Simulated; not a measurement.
Field gradients at the nuclei of Sr$_{2}$NCl

```xyz
4
Lattice="1.9443 1.1225 6.9659 -1.9443 1.1225 6.9659 0.0000 -2.2451 6.9659" Properties=species:S:1:pos:R:3 pbc="T T T"
Sr    0.0000    0.0000    4.8232
Sr    0.0000    0.0000   16.0745
N     0.0000    0.0000   10.4489
Cl    0.0000    0.0000    0.0000
```

Atoms are numbered in the order listed.

The cell is COD entry 1528370, as deposited and not checked against the literature; nothing was relaxed.

Methods: DFT, PBE, all-electron PAW with datasets made for the crystal, scalar-relativistic; DFT, PBE, PAW with the program's default frozen-core files, scalar-relativistic.

For the crystal-made all-electron datasets (AE datasets): a Γ-centred 8×8×8 k mesh, Fermi–Dirac smearing of 0.01 eV, cutoff 260 eV (chosen by the program for this cell), no spin polarisation. PAW takes a cutoff of 420 eV at this cell. The runs share mesh, smearing and spin set-up.

No spin–orbit coupling: at heavy atoms the gradients can be off by tens of per cent for that reason.

Vzz is the principal value of largest size of the traceless field-gradient tensor, in 10²¹ V/m², and η = (Vxx − Vyy)/Vzz with |Vzz| ≥ |Vyy| ≥ |Vxx|.

Give the field gradient at each independent site.


```
site  site symmetry  Vzz (η), AE datasets     Vzz (η), PAW
 Sr1             3m       2.98 (η = 0.00)  3.04 (η = 0.00)
  N3            -3m       0.92 (η = 0.00)  0.92 (η = 0.00)
 Cl4            -3m       1.60 (η = 0.00)  1.61 (η = 0.00)
```

Taking Q(Cl-35) = -0.0817 b, what quadrupole coupling constant follows at Cl4 from AE datasets?

Cq = eQVzz/h = 24.180 MHz × -0.0817 × (1.60) = -3.16 MHz.

Taking Q(Sr-87) = 0.305 b, what quadrupole coupling constant follows at Sr1 from AE datasets?

Cq = eQVzz/h = 24.180 MHz × 0.305 × (2.98) = 22 MHz.

Cost: of two timed runs behind this (inputs of 4 atoms), the shorter took 44 s of wall time and the longer 55 s, on one thread (processor not recorded). The program was a development build.
